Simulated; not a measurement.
NbAl3: the effect of functional

Crystal: NbAl3.

```
Nb Al
1.0
    -1.89107    1.89107    4.23444
     1.89107   -1.89107    4.23444
     1.89107    1.89107   -4.23444
Nb Al
1 3
Direct
  0.00000 0.00000 0.00000
  0.25000 0.75000 0.50000
  0.75000 0.25000 0.50000
  0.50000 0.50000 0.00000
```

The cell comes from a database or a generator and needn't be the stable form of this composition.

The cell isn't the ideal one: volume scaled by 0.96.

Alike in all runs:

```yaml
Program: an electronic-structure code
Task: single point
Potentials_or_basis: built-in PAW
k_mesh: 10 × 10 × 10
Occupations: fermi-dirac, width 0.05 eV
Spin: no spin polarisation
```

```csv
functional,cutoff,pressure (GPa)
LDA,420 eV (not typed: the program's choice for these potentials),?
PBEsol,420 eV (not typed: the program's choice for these potentials),4.8
r2SCAN,500 eV (not typed: the program's choice for these potentials),5.9
```

**Question.** What does the run with functional LDA give?

**Answer.** Pressure 1.5 GPa.

Caveats: the PAW data sets come from PBE, with cores solved anew for the run's functional, which leaves a small shift of forces and pressure.

Wall time of the runs with 4 atoms in the input: LDA single point, 6.5 s; PBEsol single point, 7 s; r2SCAN single point, 16 s. They ran on one thread of Intel Xeon at 2.3 GHz. The times give a sense of scale, and aren't a controlled comparison. The hosts were shared, so the times are rough. The program was a development build.
